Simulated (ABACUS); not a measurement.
SiO2 in ABACUS: the effect of functional

Crystal: SiO2.

```xyz
12
Lattice="5.1868 0.0000 0.0000 0.0000 8.4647 0.0000 -2.5511 0.0000 4.5616" Properties=species:S:1:pos:R:3 pbc="T T T"
Si    2.8854    4.7705    1.4338
Si   -0.2497    0.5382    3.1278
Si    0.3064    3.7142    2.9541
Si    2.3294    7.9466    1.6075
O     2.6048    6.3582    1.5237
O     0.9268    8.1694    2.3892
O     0.4167    4.3360    4.4412
O     0.0309    2.1258    3.0380
O     1.7089    3.9370    2.1724
O     2.2191    0.1036    0.1205
O    -0.8831    4.4579    2.1482
O     3.5188    0.2255    2.4134
```

The cell comes from a database or a generator and needn't be the stable form of this composition.

Alike in all runs:

| Item | Value |
| --- | --- |
| Program | ABACUS 3.10.1 |
| Task | single point |
| Potentials or basis | SG15 ONCV 1.2 PBE |
| Cutoff | 1361 eV |
| Density cutoff | 5442 eV |
| Basis | DZP LCAO (the cutoffs set its grid) |
| k mesh | 4 × 2 × 4 |
| Occupations | fermi-dirac, width 0.05 eV |
| Spin | no spin polarisation |

```csv
functional,gap on the mesh (eV),pressure (GPa),largest force (eV/Å)
LDA,?,?,?
PBEsol,6.46,5.6,0.49
r2SCAN,7.08,2.8,0.45
```

Task: What does the run with functional LDA give?

Result: gap on the mesh 6.34 eV; pressure 5.2 GPa; largest force 0.49 eV/Å.

Caveats: the atomic orbitals were generated for these runs and aren't a published set; the potentials were made for another functional, which shifts forces and pressure; the basis of atomic orbitals isn't converged, which shifts pressures, moduli and gaps.

Wall time of the runs with 12 atoms in the input: LDA band structure, 11 s; PBEsol band structure, 11 s; r2SCAN band structure, 28 s. They ran on 4 MPI ranks of Intel Xeon 6975P-C (Granite Rapids). The times give a sense of scale, and aren't a controlled comparison. The hosts were shared with other jobs, which can slow a run.
